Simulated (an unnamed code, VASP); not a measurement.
Two plane-wave programs on Na2S

File POSCAR:

```
Na2S
1.0
    0.0000000000      3.3439224000      3.3439224000
    3.3439224000      0.0000000000      3.3439224000
    3.3439224000      3.3439224000      0.0000000000
Na S
2 1
Direct
    0.2500000000      0.2500000000      0.2500000000
    0.7500000000      0.7500000000      0.7500000000
    0.0000000000      0.0000000000      0.0000000000
```

The input INCAR.step1:

```
SYSTEM = Na2S
  PREC = Accurate
  ENCUT = 520
  ISMEAR = 0
  SIGMA = 0.02
  LREAL = .FALSE.
  LASPH = .TRUE.
  NELM = 100
  NBANDS = 17
  GGA = PE
  ALGO = Normal
  EDIFF = 1E-4
  LWAVE = .TRUE.
  LCHARG = .FALSE.
```

The input INCAR.step2:

```
SYSTEM = Na2S
  PREC = Accurate
  ENCUT = 520
  EDIFF = 1E-6
  ISMEAR = 0
  SIGMA = 0.02
  LREAL = .FALSE.
  LASPH = .TRUE.
  NELM = 100
  ALGO = Normal
  ISIF = 2
  LWAVE = .FALSE.
  LCHARG = .TRUE.
  METAGGA = R2SCAN
  LMIXTAU = .TRUE.
  LELF = .TRUE.
  LVHAR = .TRUE.
  NBANDS = 17
  ISTART = 1
```

The input KPOINTS:

```
regular mesh
0
G
  8 8 8
  0 0 0
```

Input for the unnamed code:

```yaml
crystal:
  lattice:
    - [0.0, 3.3439224, 3.3439224]
    - [3.3439224, 0.0, 3.3439224]
    - [3.3439224, 3.3439224, 0.0]
  atoms:
    - { symbol: Na, position: [0.25, 0.25, 0.25] }
    - { symbol: Na, position: [0.75, 0.75, 0.75] }
    - { symbol: S, position: [0.0, 0.0, 0.0] }
basis:
  ecutwfc: 500
kpoints:
  mp_grid: { grid: [8, 8, 8] }
hamiltonian:
  xc: r2scan
scf:
  occupations: { method: gaussian, width: 0.02 }
output:
  forces: true
  stress: true
  eigenvalues: true
```

Alike in both runs: task single point; functional r2SCAN; k mesh 8 × 8 × 8; occupations gaussian, width 0.02 eV; no spin polarisation.

|  | VASP | unnamed code |
| --- | --- | --- |
| version | VASP 6.6.1 | unnamed code |
| potentials or method | VASP PAW PBE potentials, release 64 (Na_pv, S) | scalar-relativistic, plane waves, PAW |
| plane-wave cutoff (eV) | 520 | 500 |
| valence electrons in the cell | 20 | 24 |

|  | VASP | unnamed code | unnamed code less VASP |
| --- | --- | --- | --- |
| gap on the k mesh at the Fermi level (eV) | 2.84 | 2.82 | -0.022 |
| least direct gap on the mesh (eV) | 2.84 | 2.82 | -0.022 |
| pressure (GPa) | -2.2 | -2.1 | +0.15 |

The two sets of potentials don't hold the same shells in valence.

Caveats: the PAW data sets were made with another functional, which shifts forces and pressure a little (VASP). A k mesh can miss the band edges.
